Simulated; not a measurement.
**HgS under changes of volume**

One of the cells (21.736 Å³/atom); the others are scaled copies at fixed shape and fractional positions:

```
Hg S
1.0
     0.00000    2.79076    2.79076
     2.79076    0.00000    2.79076
     2.79076    2.79076    0.00000
Hg S
1 1
Direct
  0.00000 0.00000 0.00000
  0.50000 0.50000 0.50000
```

Measurements of this composition are mostly on another form, of space group No. 152.

| Quantity | Value |
| --- | --- |
| Program | unnamed code |
| Functional | RPBE |
| Dispersion | D4 |
| Potentials or basis | built-in PAW |
| Cutoff | 420 eV (not typed: the program's choice for these potentials) |
| k mesh | 8 × 8 × 8 |
| Occupations | fermi-dirac, width 0.05 eV |
| Spin | no spin polarisation |

| volume (Å³/atom) | energy over the lowest point (meV/atom) | pressure (GPa) |
| --- | --- | --- |
| 20.431 | 0.00 | 0.2 |
| 20.866 | 1.61 | -1.3 |
| 21.301 | 7.19 | -2.7 |
| 21.736 | 16.27 | -3.9 |
| 22.170 | 28.40 | -5.0 |
| 22.605 | 43.21 | -5.9 |
| 23.040 | ? | ? |

What does the run at 23.040 Å³/atom give?

Energy over the lowest point 60.35 meV/atom; pressure -6.7 GPa.

Worked out: A Birch-Murnaghan fit of order 3 (a polynomial in V^(-2/3)) to the other rows has its minimum at 20.49 Å³/atom with B0 = V·E''(V) = 77 GPa and B' = 5.2. It gives 60.38 meV/atom at 23.040 Å³/atom, against the run's 60.35, and -dE/dV = -6.7 GPa, against -6.7.

Energies are extrapolated to zero smearing.

Caveats: pairwise dispersion overbinds metals, which lowers pressure and volume; the PAW data sets come from PBE, with cores solved anew for the run's functional, which leaves a small shift of forces and pressure.

Timing: 7 timed runs behind this (RPBE+D4 single point; inputs of 2 atoms) needed 0.49 to 0.65 s of wall time each (median 0.5 s), on 2 threads of Intel Xeon Platinum 8581C (Emerald Rapids). Launch command: `dft run input.yaml --threads 2 --pin off --max-ram 5120MiB --backend cpu --events-out ev --progress --plain --runs-dir out`. The hosts were shared, so the times are rough. The program was a development build.
